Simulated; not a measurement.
Runs of the program on MgTl. The structure is cubic, space group Pm-3m (No. 221). The conventional cell has a = 3.628 Å, b = 3.628 Å, c = 3.628 Å, α = 90.00°, β = 90.00°, γ = 90.00°. Around Tl (site symmetry m-3m) lie 8 Mg at 3.14 Å. Around Mg (site symmetry m-3m) lie 8 Tl at 3.14 Å.

```tsv
level	gap on the mesh (eV)	pressure (GPa)	relaxed volume (Å³/atom)
PBE	none	0.0	24.66
PBE+D3(BJ)	none	0.0	(a)
PBE+D3(BJ)-ATM	none	0.0	23.50
PBE+D4	none	0.0	23.64
```

Alike in all rows: task relaxation of cell and atoms; potentials or basis built-in PAW; no spin polarisation; cell relaxed; k mesh 7 × 7 × 7; cutoff (eV) 420; smearing fermi-dirac 0.05 eV.

Question: Estimate the missing entries.

Answer: (a) 23.31.

Caveats: the plane-wave basis is chosen anew once the cell has moved, so the energies of steps on either side of that aren't comparable; pairwise dispersion overbinds metals, which lowers pressure and volume (some runs).

A k mesh can miss the band edges, and the runs leave out spin-orbit coupling on Tl.

A gap of «none» marks a metal or a gap under the smearing width.

Time and hardware: 4 timed runs behind this (inputs of 2 atoms) took 1.9 to 2.5 s of wall time each, on 2 threads of Arm Neoverse V2. Among them: PBE+D3(BJ) cell relaxation, 2.3 s; PBE+D4 cell relaxation, 2.5 s. The times give a sense of scale, and aren't a controlled comparison. The hosts were shared, so the times are rough. The program was a development build.
